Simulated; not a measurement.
**PbI2**

The computed numbers are results of PBE, scalar-relativistic (no spin polarisation) in a plane-wave PAW code at 420 eV, Γ-centred 8×8×2 mesh, 0.05 eV Gaussian smearing; PAW files: the program's generated set soft_2.

```cif
data_structure
_symmetry_space_group_name_H-M 'P 1'
_symmetry_Int_Tables_number 1
_cell_length_a 4.6739
_cell_length_b 4.6739
_cell_length_c 15.7136
_cell_angle_alpha 90.000
_cell_angle_beta 90.000
_cell_angle_gamma 120.000
_cell_volume 297.27
loop_
_atom_site_label
_atom_site_type_symbol
_atom_site_fract_x
_atom_site_fract_y
_atom_site_fract_z
_atom_site_occupancy
Pb1 Pb 0.33333 0.66667 0.00000 1
Pb2 Pb 0.66667 0.33333 0.50000 1
I1 I 0.33333 0.66667 0.38166 1
I2 I 0.66667 0.33333 0.88166 1
I3 I 0.00000 0.00000 0.61833 1
I4 I 0.00000 0.00000 0.11833 1
```

The chain of runs began from a cell as deposited in COD, expanded in volume. The relaxation kept the space group but changed the cell's proportions, one axis by 6 % at equal volume, so the results may not describe the measured structure. The database's entry of this formula in the relaxed cell's space group, P6_3mc, has axes of 4.557 × 4.557 × 13.958 Å and 41.84 Å³/atom (1963), the relaxed one 4.674 × 4.674 × 15.714 Å and 49.55.

The geometry was relaxed with PBE and stays fixed; the gap of the first row includes a band path, the others are on their meshes. A negative pressure means that the level wants a smaller cell.

| level | k-mesh | gap (eV) | P (GPa) | rough cost (core-min) |
| --- | --- | --- | --- | --- |
| PBE | 8×8×2 | 2.45 | 0.0 | – |

(1) And under HSE06 (4×4×1): gap, pressure?

(2) What do the gap and the pressure become under r²SCAN (8×8×2, 500 eV)?

(3) Give the gap and the pressure for LDA (8×8×2).

(4) Give the gap and the pressure for PBEsol (8×8×2).

(5) What do the gap and the pressure become under PBE with spin–orbit coupling (8×8×2)?

Answers:

(1) Gap 3.23 eV, pressure -0.4 GPa; cost about 110 core-seconds.

(2) Gap 2.86 eV, pressure -0.5 GPa; cost about 50 core-seconds.

(3) Gap 2.27 eV, pressure -2.1 GPa; cost about 23 core-seconds.

(4) Gap 2.37 eV, pressure -1.3 GPa; cost of the order of 22 core-seconds.

(5) Gap 1.70 eV, pressure 0.0 GPa; cost about 4 core-minutes.

**Why the levels differ.**

The pressures rise from LDA over PBEsol to PBE. The gradient terms favour an uneven density and so weaken the binding; PBEsol's are smaller than PBE's, and LDA has none.

Spin–orbit coupling narrows the gap on the mesh by 0.75 eV: it mixes and splits the levels near the band edges, and the outer parts move into the gap.

HSE06 widens the gap from 2.45 to 3.23 eV (meshes differ): its quarter of short-range exact exchange removes part of the self-interaction that holds occupied states too high in PBE.

Kohn–Sham gaps of semilocal functionals lie under measured ones, often by a third or more. The structure is layered, and this functional has no dispersion term, so the layers' spacing is poorly fixed, often too long, and so is what hangs on it.

The hybrid's mesh is coarser. The hybrid's pressure is less tightly converged. Pressures are a third of the stress tensor's trace; costs are rough, on shared cores (Intel(R) Xeon(R) Platinum 8488C (Sapphire Rapids)).

Spin–orbit coupling is as important to the gap of PbI2 as the choice of functional: it lowers the PBE value from 2.45 to 1.70 eV, a shift similar in size to the opening under HSE06, but in the opposite direction. The conduction-band edge is mainly Pb 6p, which the coupling splits strongly, pushing its lower branch down. The valence-band edge, antibonding Pb 6s–I 5p with much iodine character, moves less. Since the affected Pb 6p states are largely empty, the bonding barely responds, consistent with the unchanged pressure.

The scalar-relativistic PBE gap lies close to the measured one, but this is probably a cancellation between the missing spin–orbit coupling and the semilocal underestimate, perhaps helped by the expanded cell, where weaker iodine overlap between layers narrows the bands. The HSE06 gap of 3.23 eV is accordingly too large as it stands, and coupling would probably bring it much nearer to experiment. The negative pressures don't show whether the contraction they favour would occur within the layers or between them.
